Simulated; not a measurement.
Two inputs for Li3BN2 with an N vacancy

Cell: a supercell of Li3BN2 (space group P4_2/mnm) built from an entry of the Crystallography Open Database (COD), with all atoms left at the host's positions.

```cif
data_Li12B4N7
_symmetry_space_group_name_H-M 'Imm2'
_symmetry_Int_Tables_number 44
_cell_length_a 6.5669
_cell_length_b 10.5184
_cell_length_c 6.5669
_cell_angle_alpha 90.000
_cell_angle_beta 90.000
_cell_angle_gamma 90.000
loop_
_atom_site_label
_atom_site_type_symbol
_atom_site_symmetry_multiplicity
_atom_site_Wyckoff_symbol
_atom_site_fract_x
_atom_site_fract_y
_atom_site_fract_z
Li1 Li 4 d 0.0000 0.2500 0.0000
Li3 Li 2 a 0.0000 0.0000 0.5000
Li4 Li 2 b 0.0000 0.5000 0.5000
Li5 Li 8 e 0.7500 0.6250 0.7500
Li6 Li 8 e 0.2500 0.6250 0.2500
B13 B 2 a 0.0000 0.0000 0.0000
B14 B 2 b 0.0000 0.5000 0.0000
B15 B 4 d 0.0000 0.2500 0.5000
N17 N 2 b 0.0000 0.5000 0.2038
N18 N 8 e 0.2038 0.2500 0.5000
N20 N 2 a 0.0000 0.0000 0.7962
N21 N 2 b 0.0000 0.5000 0.7962
```

One atom of each set is listed; the run and its k-mesh use a cell of 23 atoms with edges of 7.02, 7.02, 6.57 Å.

Reference run. Method: Kohn–Sham DFT, PBE, plane waves and PAW, scalar-relativistic, 420 eV cutoff, Γ-centred 3×3×3 k-points, Fermi–Dirac smearing 0.01 eV, cell charge +3.

Problem. The input is changed as follows: `scf.occupations.method`: fermi_dirac → cold; `scf.occupations.width`: 0.01 → 0.15; `basis.ecutwfc`: not typed → 500 eV. What happens to V_zz (10²¹ V/m²) and η?

Solution. 

```tsv
site	V_zz reference	η reference	V_zz changed	η changed
Li1	-0.50	0.30	-0.50	0.31
Li3	-0.28	0.44	-0.28	0.47
Li4	-0.52	0.12	-0.51	0.13
Li5	0.18	0.16	0.19	0.16
Li6	0.047	0.79	0.047	0.99
B13	-3.45	0.05	-3.47	0.06
B14	-3.47	0.03	-3.48	0.04
B15	-3.43	0.04	-3.44	0.05
N17	4.23	0.48	4.24	0.49
N18	-3.46	0.09	-3.43	0.10
N20	-5.05	0.04	-5.10	0.02
N21	-3.02	0.68	-3.12	0.62
```

The largest change of V_zz is on N21, from -3.02 to -3.12. The whole tensor moves most on N18, by 0.23 along its most changed direction. In per cent, |V_zz| changes by 0 to +1 on B, -1 to +3 on N (all sites that start above 2). SCF iterations: 12 and 12.

On the reference run: The run isn't spin-polarised, and a state with spin may lie lower. The defect repeats with the cell of 23 atoms, so it feels its images: sites between two images don't show the values beside a lone defect, and zeros or small values of η there can come from the images' arrangement. B, Li and N carry a gradient in the pure host already, so the values there aren't the defect's effect alone. A uniform background compensates the cell's charge. The defect cell has no gap above 0.1 eV on its mesh, so the values can hang on the smearing and the k-mesh. With these PAW files V_zz is typically within 2 to 3 % of all-electron values, but misses above 10 % occur on Li. The cell keeps the host's lattice, where the PBE pressure is 17 GPa (in a charged cell this depends on the convention for the mean potential). The neighbours have not yet relaxed around the defect (largest force 2.1 eV/Å), so a real crystal will differ.

Time and hardware: of two timed runs behind this (inputs of 23 atoms), the shorter took 22 s of wall time and the longer 30 s, on one thread of Arm Neoverse V1. Launch command: `dft run input.yaml --threads 1 --pin off --max-ram 2560MiB --backend cpu --events-out ev --progress --plain --runs-dir out`. The machines were shared, and the program was a development build.
